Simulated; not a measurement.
**Calculated with an electronic-structure code: HfZn$_{2}$, settings compared**

The command:

```bash
dft run input.yaml --threads 1 --pin off --max-ram 2560MiB --backend cpu --events-out ev --progress --plain --runs-dir out
```

input.yaml:

```yaml
crystal:
  lattice:
    - [0.0, 3.623698, 3.623698]
    - [3.623698, 0.0, 3.623698]
    - [3.623698, 3.623698, 0.0]
  atoms:
    - { symbol: Hf, position: [0.0, 0.0, 0.0] }
    - { symbol: Hf, position: [0.25, 0.25, 0.25] }
    - { symbol: Zn, position: [0.625, 0.625, 0.625] }
    - { symbol: Zn, position: [0.125, 0.625, 0.625] }
    - { symbol: Zn, position: [0.625, 0.625, 0.125] }
    - { symbol: Zn, position: [0.625, 0.125, 0.625] }
  symmetry: { tolerance: 0.0003 }
kpoints:
  mp_grid: { grid: [4, 4, 4], shift: [0, 0, 0] }
magnetization:
  spin_polarized: false
scf:
  occupations: { method: fermi_dirac }
hamiltonian:
  pseudopotentials: { kind: paw }
  xc: r2scan
basis:
  ecutwfc: 500
output:
  forces: true
  stress: true
  eigenvalues: true
```

Origin of the cell: a database entry, scaled a little.

The smearing width isn't typed, so it takes its default of 0.1 eV.

Output of this run (shortened):

```
Pseudopotentials: kind: paw
Pseudopotential: Hf, paw, valence charge 26, recommended cutoff 500 eV (meta_gga), Hf.paw
Pseudopotential: Zn, paw, valence charge 12, recommended cutoff 500 eV (meta_gga), Zn.paw
Functional definition: r2SCAN
  exchange = r2scan_x(k0 = k0, k1 = k1, a1 = a1)
  correlation = r2scan_c
Crystal: 6 atoms, lattice volume = 95.167 Å³
Basis set: ecut = 500 eV, 2421 PW (Γ), exchange–correlation on 160×160×160 points (64 copies of the dense FFT grid, shifted against one another)
Bands: 60, of which v1, the nominal top of the filled ones, is band 50 counted from 1 (49 counted from 0)
Symmetry: 48 space group operations
Space group: Fd-3m (ITA 227), of the structure as read, at distance tolerance 1.4e-3 Å
[… 7 lines left out …]
Initial density: superposition of atomic densities (neutral atoms: chi_scale 0, normalization atom), corrected by the library's trained network
Functional: x = r2scan, c = r2scan; τ floored in thin density (d = 2e-4 eV/Å³)
SCF iter   1: F=—  HF=-44770.411431 eV  Δρ=1.97e-2  dr2=2.64e-1  dr2_τ=5.79e-2  defer=3
SCF iter   2: F=—  HF=-44770.385908 eV  Δρ=3.20e-3  dr2=2.26e-2  dr2_τ=2.45e-3  defer=17
SCF iter   3: F=—  HF=-44770.376572 eV  Δρ=4.18e-3  dr2=2.32e-2  dr2_τ=3.45e-4  defer=17
SCF iter   4: F=—  HF=-44770.373576 eV  Δρ=1.28e-3  dr2=1.98e-3  dr2_τ=2.05e-4  defer=17
SCF iter   5: F=—  HF=-44770.372434 eV  Δρ=6.25e-4  dr2=3.87e-4  dr2_τ=2.27e-5  defer=17
SCF iter   6: F=—  HF=-44770.372598 eV  Δρ=2.16e-4  dr2=7.07e-5  dr2_τ=1.25e-6  defer=17
SCF iter   7: F=—  HF=-44770.372616 eV  Δρ=4.44e-5  dr2=2.58e-6  dr2_τ=8.35e-8  defer=17
SCF iter   8: F=-44770.372616 eV  HF=-44770.372616 eV  Δρ=7.33e-6  dr2=2.29e-8  dr2_τ=2.48e-9
SCF 1 converged in 8 iterations: F = -44770.372616 eV  dr2 = 2.29e-8
SCF converged after 8 iterations
Free energy (F): -44770.372616 eV
Harris-Foulkes:  -44770.372616 eV  (|F-HF|=2.08e-8)
Internal energy: -44770.176107 eV  (E = F + TS)
E sigma→0 (E₀):  -44770.274362 eV
Entropy (-TS):   -0.196509 eV (-32.751 meV/atom)
Fermi energy:    16.166190 eV
--- Per-component energies (eV) ---
  E_band       = 299.454743
  E_kinetic    = 1373.342311
  E_local      = -15999.088092  (includes V_loc(G=0)·N_el)
  E_nonlocal   = -54.820438
  E_hartree    = 7249.694707
  E_xc         = -1069.694505
  E_vxc        = -812.805077  (∫ρ·V_xc dr)
  E_paw        = -21275.472034  (= ΣΔE_a)
  E_vpaw       = 1251.086070  (= ΣTr[D̂ρ^β])
  E_aug_tail   = -0.000265  (compensation charges beyond the density's cutoff)
  E_vtau       = 42.350303  (kinetic-family band-sum trace: ∫τ·v_τ [+ j·A + Jᵃ·Aᵃ] dr)
  E_ewald      = -14994.050361
  E_core_change = -0.087431  (= ΣΔE_core)
  E_smearing   = -0.196509  (= −TS)
  Σ components = -44770.372616   (vs F -44770.372616, Δ=0.00e0)
--- Forces (eV/Å), atoms counted from 1 ---
  atom   1  Hf    -0.000000     0.000000    -0.000000
  atom   2  Hf    -0.000000     0.000000     0.000000
  atom   3  Zn     0.000000    -0.000000    -0.000000
  atom   4  Zn     0.000000    -0.000000     0.000000
  atom   5  Zn     0.000000    -0.000000     0.000000
  atom   6  Zn     0.000000     0.000000    -0.000000
  max |Σ_I F_I| component: 3.47e-17 eV/Å
--- Stress (GPa, compression-positive) ---
        1.810463      -0.000000       0.000000
        0.000000       1.810463      -0.000000
       -0.000000       0.000000       1.810463
  P = ⅓ Tr σ = 1.8105 GPa (18.105 kbar)
```

The same input was run again with these changes:

1. `hamiltonian.pseudopotentials` { kind: paw } → { kind: paw, source: jth }
2. `scf.occupations.method` fermi_dirac → tetrahedron_uncorrected; `basis.ecutrho_ratio` default → 4
3. `hamiltonian.xc` r2scan → pbesol; `scf.occupations.method` fermi_dirac → cold; `scf.occupations.width` default → 0.025; `scf.mixing.algorithm` default → broyden; `scf.mixing.beta` default → 0.1; `scf.mixing.ndim` default → 4
4. `basis.ecutrho_ratio` default → 1; `scf.max_iter` default → 75

```
 run        end  SCF iterations  P (GPa)  max force component (eV/Å)  moment (μB)  ΔE(σ→0) (meV/atom)
base  converged               8     1.81                       0.000            –                   0
   1  converged               9     1.71                       0.000            –                   –
   2  converged               8     1.72                       0.000            –               24.63
   3  converged              15    -0.64                       0.000            –                   –
   4  converged               9    17.07                       0.000            –             -390.99
```

Energies are compared only where functional, datasets, charge and starting cell are the same.

Not properties of the system: run 4 (a density cutoff below four times the waves').

Caveats of the base run: no moments, though an odd count or open d shells may carry them; no spin-orbit coupling, though heavy elements are present; the k mesh is coarse if the cell is a metal.

Run 1: the cutoff lies below the datasets' advice.
Run 4: the cutoff lies below the datasets' advice.

Time of the base run: 5.3 s on 1 thread of Intel(R) Xeon(R) Platinum 8488C (Sapphire Rapids), with other jobs on the host, peak memory 0.73 GiB, from the program's own first density.
